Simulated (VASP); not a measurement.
# TiS2 in VASP: notebook

The runs below take TiS2 through single point, with PBE.

Everything below comes from runs of VASP 6.6.1. Logs are shortened: lines on timing, memory, paths and dates and some standing lists are left out, and cuts for length are marked.

### 1 Starting point

The cell holds a slab with vacuum, 3 atoms: a = 3.412 Å, b = 3.412 Å, c = 14.848 Å, α = 90.00°, β = 90.00°, γ = 120.00°.

### 2 Single point, PBE

INCAR

```
SYSTEM = TiS2
PREC = Accurate
ENCUT = 460
EDIFF = 1E-7
ISMEAR = 0
SIGMA = 0.05
LREAL = .False.
LASPH = .True.
NELM = 120
ALGO = Normal
ISIF = 2
LWAVE = .False.
LCHARG = .False.
LDIPOL = .True.
IDIPOL = 3
DIPOL = 0.5 0.5 0.500
GGA = PE
NBANDS = 23
LVHAR = .True.
LVACPOTAV = .True.
```

KPOINTS

```
Automatic mesh
0
Gamma
  10 10 1
  0 0 0
```

POSCAR

```
TiS2
1.0
    3.4120000000      0.0000000000      0.0000000000
   -1.7060000000      2.9548786800      0.0000000000
    0.0000000000      0.0000000000     14.8475000000
S Ti
2 1
Direct
    0.6666666667      0.3333333333      0.4041084358
    0.3333333333      0.6666666667      0.5958915642
    0.0000000000      0.0000000000      0.5000000000
```

Potentials or basis: VASP PAW PBE potentials, release 64 (S, Ti_sv).

Command:

```console
> cat potpaw_PBE.64/S/POTCAR potpaw_PBE.64/Ti_sv/POTCAR > POTCAR
> mpirun -np 1 vasp_std > vasp.out
```

OUTCAR:

```text
SYSTEM = TiS2
   PREC = Accurate
   ENCUT = 460
   EDIFF = 1E-7
   ISMEAR = 0
   LREAL = .False.
   LASPH = .True.
   NELM = 120
   ISIF = 2
   GGA = PE

 Found     14 irreducible k-points:

 Following reciprocal coordinates:
            Coordinates               Weight
  0.000000  0.000000  0.000000      1.000000
  0.100000  0.000000  0.000000      6.000000
  0.200000  0.000000  0.000000      6.000000
  0.300000  0.000000  0.000000      6.000000
  0.400000  0.000000  0.000000      6.000000
  0.500000  0.000000  0.000000      3.000000
   k-points           NKPTS =     14   k-points in BZ     NKDIM =     14   number of bands    NBANDS=     23
   number of dos      NEDOS =    301   number of ions     NIONS =      3
   total plane-waves  NPLWV =  62208
   dimension x,y,z NGX =    24 NGY =   24 NGZ =  108
   dimension x,y,z NGXF=    48 NGYF=   48 NGZF=  216
   ions per type =               2   1
   NGX,Y,Z   is equivalent  to a cutoff of  11.69, 11.69, 12.09 a.u.
   NGXF,Y,Z  is equivalent  to a cutoff of  23.39, 23.39, 24.19 a.u.
 SYSTEM =  TiS2
   PREC   = accura    normal or accurate (medium, high low for compatibility)
   ISTART =      0    job   : 0-new  1-cont  2-samecut
   ICHARG =      2    charge: 1-file 2-atom 10-const
   ISPIN  =      1    spin polarized calculation?
   LNONCOLLINEAR =      F non collinear calculations
   LSORBIT =      F    spin-orbit coupling
   LASPH  =      T    aspherical Exc in radial PAW
   ENCUT  =  460.0 eV  33.81 Ry    5.81 a.u.   5.97  5.97 25.97*2*pi/ulx,y,z
   NELM   =    120;   NELMIN=  2; NELMDL= -5     # of ELM steps
   EDIFF  = 0.1E-06   stopping-criterion for ELM
   LREAL  =      F    real-space projection
   EDIFFG = 0.1E-05   stopping-criterion for IOM
   NSW    =      0    number of steps for IOM
   IBRION =     -1    ionic relax: 0-MD 1-quasi-New 2-CG
   NFREE  =      0    steps in history (QN), initial steepest desc. (CG)
   ISIF   =      2    stress and relaxation
   ISYM   =      2    0-nonsym 1-usesym 2-fastsym
   POTIM  = 0.5000    time-step for ionic-motion
   TEBEG  =    0.0;   TEEND  =   0.0 temperature during run
   PSTRESS=    0.0 pullay stress
   NELECT =      24.0000    total number of electrons
   NUPDOWN=      -1.0000    fix difference up-down
   EMIN   =  10.00;   EMAX   =-10.00  energy-range for DOS
   EFERMI =   0.00;   METHOD = LEGACY
   ISMEAR =     0;   SIGMA  =   0.05  broadening in eV -4-tet -1-fermi 0-gaus
   EFERMI_NEDOS =   21; number of points for ismear=-14 and -15
   IALGO  =     38    algorithm
   IMIX   =      4    mixing-type and parameters
     AMIX     =   0.40;   BMIX     =  1.00
     AMIX_MAG =   1.60;   BMIX_MAG =  1.00
  volume/ion in A,a.u.               =      49.90       336.73
  Fermi-wavevector in a.u.,A,eV,Ry     =   0.889361  1.680648 10.761696  0.790962
  Thomas-Fermi vector in A             =   2.010911
   LORBIT       =      0    0 simple, 1 ext, 2 COOP (PROOUT), +10 PAW based schemes
   GGA     = PE    functional components
   LHFCALC =     F    Hartree Fock is set to
   AEXX    =    0.0000 exact exchange contribution
   IVDW    =     0    specifies the selected vdW correction
   LEPSILON=     F    determine dielectric tensor
   LRPA    =     F    only Hartree local field effects (RPA)
 non-spin polarized calculation
 Gauss-broadening in eV      SIGMA  =   0.05
  energy-cutoff  :      460.00
  volume of cell :      149.69
 maximum number of plane-waves:      3372
 NGX is ok and might be reduce to    24
   NGX = 11   NGY = 11   NGZ = 51

 dipolmoment           0.000000      0.000000     -0.000000 electrons x Angstroem

 number of electron      24.0000001 magnetization

 dipolmoment           0.000000      0.000000      0.000000 electrons x Angstroem

 Free energy of the ion-electron system (eV)
  ---------------------------------------------------
  ext. energy  EPLUGINS =         0.00000000
  ---------------------------------------------------
  free energy    TOTEN  =       -19.95330360 eV

  energy without entropy =      -19.95203456  energy(sigma->0) =      -19.95266908

 E-fermi :  -1.4469     XC(G=0):  -4.5497

 val. band max:       -1.4583527709   @ k =   0.0000   0.0000   0.0000
 cond. band min:      -1.4214098794   @ k =   0.5000   0.0000   0.0000
 fundamental gap:      0.0369428914
 Fermi energy:        -1.4469350799

 k-point     1 :       0.0000    0.0000    0.0000
  band No.  band energies     occupation
      1     -59.2042      2.00000
      2     -35.4286      2.00000
      3     -35.3778      2.00000
      4     -35.3778      2.00000
      5     -14.9907      2.00000
      6     -13.7903      2.00000
      7      -6.0546      2.00000
      8      -4.2227      2.00000
      9      -4.2227      2.00000
     10      -2.8911      2.00000
     11      -1.4584      1.25326
     12      -1.4584      1.25326
     13      -1.0363      0.00000
     14      -1.0363      0.00000
     15      -0.4126      0.00000
     16       2.1117      0.00000
     17       2.1117      0.00000
     18       3.6381      0.00000
     19       4.1918      0.00000
     20       4.9502      0.00000
     21       5.2274      0.00000
     22       7.0583      0.00000
     23       7.7514      0.00000

 k-point     2 :       0.1000    0.0000    0.0000
  band No.  band energies     occupation
      1     -59.2031      2.00000
      2     -35.4263      2.00000
      3     -35.3900      2.00000
      4     -35.3806      2.00000
      5     -14.8764      2.00000
      6     -13.7529      2.00000
      7      -5.9231      2.00000
      8      -4.5632      2.00000
      9      -4.1828      2.00000
     10      -2.6248      2.00000
     11      -2.3642      2.00000
     12      -1.9562      2.00000
     13      -0.8649      0.00000
     14      -0.5627      0.00000
     15      -0.1941      0.00000
     16       1.7234      0.00000
     17       2.0201      0.00000
     18       3.8471      0.00000
     19       4.3668      0.00000
     20       5.4886      0.00000
     21       5.5724      0.00000
     22       7.3566      0.00000
     23       7.7891      0.00000

 k-point     3 :       0.2000    0.0000    0.0000
  band No.  band energies     occupation
      1     -59.2002      2.00000
      2     -35.4224      2.00000
      3     -35.4193      2.00000
      4     -35.3878      2.00000
      5     -14.5572      2.00000
      6     -13.6526      2.00000
      7      -5.5657      2.00000
      8      -5.1055      2.00000
      9      -4.1023      2.00000
     10      -3.7246      2.00000
     11      -2.4911      2.00000
     12      -2.4308      2.00000
     13      -0.9955      0.00000
     14      -0.1285      0.00000
     15       0.1136      0.00000
     16       1.3405      0.00000
     17       1.8980      0.00000
     18       4.3742      0.00000
     19       4.8296      0.00000
     20       6.0497      0.00000
     21       6.3505      0.00000
     22       7.4623      0.00000
     23       7.7035      0.00000

 k-point     4 :       0.3000    0.0000    0.0000
  band No.  band energies     occupation
      1     -59.1966      2.00000
      2     -35.4607      2.00000
      3     -35.4122      2.00000
      4     -35.3967      2.00000
      5     -14.1127      2.00000
      6     -13.5221      2.00000
      7      -5.6396      2.00000
      8      -5.2086      2.00000
      9      -4.7281      2.00000
     10      -4.0805      2.00000
     11      -2.7921      2.00000
     12      -2.7545      2.00000
     13      -1.2096      0.00000
     14       0.0176      0.00000
     15       0.2869      0.00000
     16       1.6381      0.00000
     17       1.9305      0.00000
     18       4.9576      0.00000
     19       5.3769      0.00000
     20       6.1208      0.00000
     21       6.4937      0.00000
     22       7.0002      0.00000
     23       7.8355      0.00000

 k-point     5 :       0.4000    0.0000    0.0000
  band No.  band energies     occupation
      1     -59.1936      2.00000
      2     -35.4920      2.00000
      3     -35.4059      2.00000
      4     -35.4039      2.00000
      5     -13.7017      2.00000
      6     -13.4026      2.00000
      7      -6.3228      2.00000
      8      -5.4760      2.00000
      9      -4.4444      2.00000
     10      -4.1449      2.00000
     11      -3.2471      2.00000
     12      -2.8636      2.00000
     13      -1.3598      0.01375
     14       0.0061      0.00000
     15       0.3637      0.00000
     16       2.0389      0.00000
     17       2.2192      0.00000
     18       4.8004      0.00000
     19       5.5107      0.00000
     20       6.3174      0.00000
     21       6.5189      0.00000
     22       7.5924      0.00000
     23       7.8297      0.00000

 k-point     6 :       0.5000    0.0000    0.0000
  band No.  band energies     occupation
      1     -59.1925      2.00000
      2     -35.5039      2.00000
      3     -35.4067      2.00000
      4     -35.4035      2.00000
      5     -13.5401      2.00000
      6     -13.3397      2.00000
      7      -6.6625      2.00000
      8      -5.5161      2.00000
      9      -4.3157      2.00000
     10      -4.1865      2.00000
     11      -3.4054      2.00000
     12      -2.8609      2.00000
     13      -1.4214      0.47032
     14      -0.0110      0.00000
     15       0.3745      0.00000
     16       2.0884      0.00000
     17       2.4907      0.00000
     18       4.7823      0.00000
     19       5.0776      0.00000
     20       6.4369      0.00000
     21       7.0754      0.00000
     22       7.7634      0.00000
     23       8.0524      0.00000

 [... further k-points ...]
[... 5 lines left out ...]
  --------------------------------------------------------------------------------------
  -------------------------------------------------------------------------------------
  Total       -0.0607983     -0.0607983     -0.1380600      0.0000000      0.0000000      0.0000000
  in kB       -0.6507293     -0.6507293     -1.4776671      0.0000000      0.0000000      0.0000000
  external PRESSURE =      -0.9263752 kB  Pullay stress =       0.0000000 kB

 VOLUME and BASIS-vectors are now :
 -----------------------------------------------------------------------------
  energy-cutoff  :      460.00
  volume of cell :      149.69
      direct lattice vectors                 reciprocal lattice vectors
     3.412000000  0.000000000  0.000000000     0.293083236  0.169211685  0.000000000
    -1.706000000  2.954878680  0.000000000     0.000000000  0.338423370  0.000000000
     0.000000000  0.000000000 14.847500000     0.000000000  0.000000000  0.067351406

 POSITION                                       TOTAL-FORCE (eV/Angst)
 -----------------------------------------------------------------------------------
      1.70600      0.98496      6.00000        -0.000000      0.000000      0.031592
     -0.00000      1.96992      8.84750         0.000000     -0.000000     -0.031592
      0.00000      0.00000      7.42375         0.000000     -0.000000      0.000000
 -----------------------------------------------------------------------------------
    total drift:                               -0.000000      0.000000      0.000000

  FREE ENERGIE OF THE ION-ELECTRON SYSTEM (eV)
  ---------------------------------------------------
  free  energy   TOTEN  =       -19.9533035986 eV

  energy  without entropy=      -19.9520345579  energy(sigma->0) =      -19.95266908

 vacuum level on the upper side and lower side of the slab         4.299         4.299
```

Wall time 42 s (1 thread of AMD EPYC 9R14 (Zen 4), shared host); peak memory 0.21 GiB.

The run converged, but some of its settings lie outside the range that counts as converged, so its numbers aren't taken as properties of the slab.

What came out:

| Property | Result |
| --- | --- |
| Free energy | -19.9533 eV |
| Largest force | 0.032 eV/Å |
| Band gap on the k mesh | 0.04 eV, indirect (least direct gap 0.42 eV) |
| Ionisation potential of the upper face | 5.76 eV |

### 3 Single point, PBE

This run uses another cell than the first one, of 70.06 Å³/atom, 1.404 times its volume.

INCAR is that of step 2.

KPOINTS is that of step 2.

POSCAR

```
TiS2
1.0
    3.4120000000      0.0000000000      0.0000000000
   -1.7060000000      2.9548786800      0.0000000000
    0.0000000000      0.0000000000     20.8475000000
S Ti
2 1
Direct
    0.6666666667      0.3333333333      0.4317064396
    0.3333333333      0.6666666667      0.5682935604
    0.0000000000      0.0000000000      0.5000000000
```

Potentials or basis: VASP PAW PBE potentials, release 64 (S, Ti_sv).

Command:

```console
> cat potpaw_PBE.64/S/POTCAR potpaw_PBE.64/Ti_sv/POTCAR > POTCAR
> mpirun -np 1 vasp_std > vasp.out
```

Run time: 71 s. Hardware: 1 thread of AMD EPYC 9R14 (Zen 4), shared host; peak memory 0.27 GiB.

The run converged, but some of its settings lie outside the range that counts as converged, so its numbers aren't taken as properties of the slab.

Results:

- Free energy: -19.9532 eV
- Largest force: 0.031 eV/Å
- Band gap on the k mesh: 0.04 eV, indirect (least direct gap 0.42 eV)
- Ionisation potential of the upper face: 5.76 eV
